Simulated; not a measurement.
Runs of the program on Mn3Al. The structure is cubic, space group Fm-3m (No. 225). Conventional cell: a = 5.716 Å, b = 5.716 Å, c = 5.716 Å, α = 90.00°, β = 90.00°, γ = 90.00°. Around Mn (site symmetry m-3m) lie 8 Mn at 2.48 Å. Mn (site symmetry -43m) has 4 Mn at 2.48 Å and 4 Al at 2.48 Å as nearest neighbours. Al (site symmetry m-3m) has 8 Mn at 2.48 Å as nearest neighbours. The cell comes from a database or a generator and needn't be the stable form of this composition.

```csv
task,level,cutoff (eV),basis error allowed,pressure (GPa),moment (μB)
band structure,r2SCAN,283,0.002 eV/atom,18.1,5.97
band structure,PBEsol,283,0.002 eV/atom,-2.6,0.00
band structure,LDA,283,0.002 eV/atom,(a),0.01
single point,PBEsol,306,0.001 eV/atom,-2.6,0.00
```

Alike in all rows: potentials or basis all-electron LAPW, scalar-relativistic; spin collinear, ferromagnetic start; cell as given; k mesh 8 × 8 × 8; smearing fermi-dirac 0.05 eV.

Question: Fill in the values left out.

Answer: (a) -12.1.

Not every run made on this cell is shown here.

Time and hardware: 4 timed runs behind this (inputs of 4 atoms) took 58 to 71 s of wall time each, on 4 threads of Arm Neoverse V2 or Intel Xeon Platinum 8488C (Sapphire Rapids). The hosts were shared, so the times are rough. The program was a development build.
